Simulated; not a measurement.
**ZrGa3 on a mismatched substrate**

The calculation used DFT PBEsol, scalar-relativistic, plane waves, PAW. Settings: 420 eV cutoff, 10×10×4 k-mesh, Gaussian smearing of 0.10 eV, no spin polarisation.

Reference structure (relaxed):

```yaml
crystal:
  lattice:
    - [3.86179, 0.00000, 0.00000]
    - [0.00000, 3.86179, 0.00000]
    - [0.00000, 0.00000, 9.03775]
  atoms:
    - { symbol: Zr, position: [0.00000, 0.00000, 0.00000] }
    - { symbol: Zr, position: [0.50000, 0.50000, 0.50000] }
    - { symbol: Ga, position: [0.50000, 0.50000, 0.00000] }
    - { symbol: Ga, position: [0.00000, 0.50000, 0.25000] }
    - { symbol: Ga, position: [0.50000, 0.00000, 0.25000] }
    - { symbol: Ga, position: [0.00000, 0.00000, 0.50000] }
    - { symbol: Ga, position: [0.50000, 0.00000, 0.75000] }
    - { symbol: Ga, position: [0.00000, 0.50000, 0.75000] }
```

The a-b plane is strained alike in both directions, as on a substrate, while c and the atoms relax within the symmetry that the strain leaves. Stress is positive in compression; energies are free energies at the smearing used, per atom. In a metal the modulus and the response of c depend on the k mesh and the smearing, and in simple metals such as Al they can be off by tens of per cent.

| strain (%) | c (Å) | σ in plane (GPa) | ΔE (meV/atom) |
| --- | --- | --- | --- |
| -3.0 | 9.1640 | 9.78 | 28.31 |
| -2.0 | 9.1286 | 6.03 | 11.98 |
| -1.0 | 9.0864 | 2.79 | 2.87 |
| +0.0 | 9.0378 | 0.02 | 0.00 |
| +1.0 | 8.9874 | -2.46 | 2.60 |
| +2.0 | 8.9413 | -4.73 | 10.25 |
| +3.0 | 8.8956 | -6.74 | 22.50 |

Question: Get the biaxial modulus twice, from the stresses and from the energies of the innermost pair.

Answer: From stress: M = −Δσ/Δε = (2.79 − (-2.46)) / 0.020 = 262 GPa. Two in-plane directions each store σε/2, so the energy density is Mε²: M = (mean ΔE)/(V ε²) = 2.74 meV / (16.848 Å³ × 0.010²) × 0.16022 GPa Å³/meV = 260 GPa. The two agree.

Question: How well does Mε², with M from the stresses, predict the outermost points?

Answer: 24.8 meV predicted against 28.3 computed at -3.0 %; 24.8 meV predicted against 22.5 computed at +3.0 %. Compression costs more than stretching, the usual sign of bonds that stiffen as they shorten.

Question: How does c respond, and up to what thickness can a film with 1 % or 2 % misfit stay coherent on a thick substrate?

Answer: c answers with ε_c = −0.55 ε. In an isotropic solid that ratio is 2ν/(1 − ν), so ν = r/(2 + r) = 0.21. A film of thickness h stores Mε²h per area, 26.2 mJ/m² per nm at 1 %. The Matthews–Blakeslee balance for pure edge misfit dislocations, h = b/(8πf(1 + ν)) × (ln(h/b) + 1), with b taken as the in-plane vector a = 3.86 Å, solved by iteration, gives 4.3 nm at f = 1 % and 1.5 nm at 2 %. This is an isotropic estimate in which the moduli cancel; the real Burgers vector, glide system, anisotropy and slow kinetics can shift it by a factor of a few, mostly upward.

Wall times with 8 atoms in the input, where recorded: PBEsol single point, 26 s; PBEsol cell relaxation (6 runs), 2 to 2.4 min each. They ran on one thread of Arm Neoverse V2. Launch command: `dft run input.yaml --threads 1 --pin off --max-ram 2560MiB --backend cpu --events-out ev --progress --plain --runs-dir out`. This isn't a like-for-like benchmark. The hosts were shared, and the program was a development build.
